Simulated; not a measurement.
# GaP: equation of state with LDA

GaP:

```xyz
4
Lattice="3.8417 0.0000 0.0000 -1.9209 3.3270 0.0000 0.0000 0.0000 6.3329" Properties=species:S:1:pos:R:3 pbc="T T T"
Ga    0.0000    2.2180    0.0003
Ga    1.9209    1.1090    3.1668
P     0.0000    2.2180    2.3682
P     1.9209    1.1090    5.5346
```

Measurements of this composition are mostly on another form, of space group No. 216.

```json
{"Program": "unnamed code", "Task": "equation of state", "Functional": "LDA", "Potentials or basis": "all-electron LAPW, scalar-relativistic", "Basis error allowed": "0.002 eV/atom", "k mesh": "8 × 8 × 4", "Occupations": "fermi-dirac, width 0.05 eV", "Spin": "no spin polarisation"}
```

```json
{
  "Equilibrium volume": "19.58 Å³/atom",
  "Bulk modulus at fixed shape and positions": "90 GPa",
  "Pressure derivative of the bulk modulus": "4.5"
}
```

Energy against volume, from the lowest point:
| volume (Å³/atom) | energy (meV/atom) |
| --- | --- |
| 19.022 | 4.35 |
| 19.427 | 0.00 |
| 19.831 | 0.56 |
| 20.236 | 5.49 |
| 20.641 | 14.33 |
| 21.046 | 26.65 |
| 21.450 | 42.08 |

All runs of the series together: 3.4 min on 2 threads of Intel(R) Xeon(R) Processor @ 2.50GHz (Skylake/Cascade Lake) (shared host).

Caveat: the cell was scaled at fixed shape and fractional positions, which overstates the stiffness of a crystal with free parameters, most of all of layers and chains.
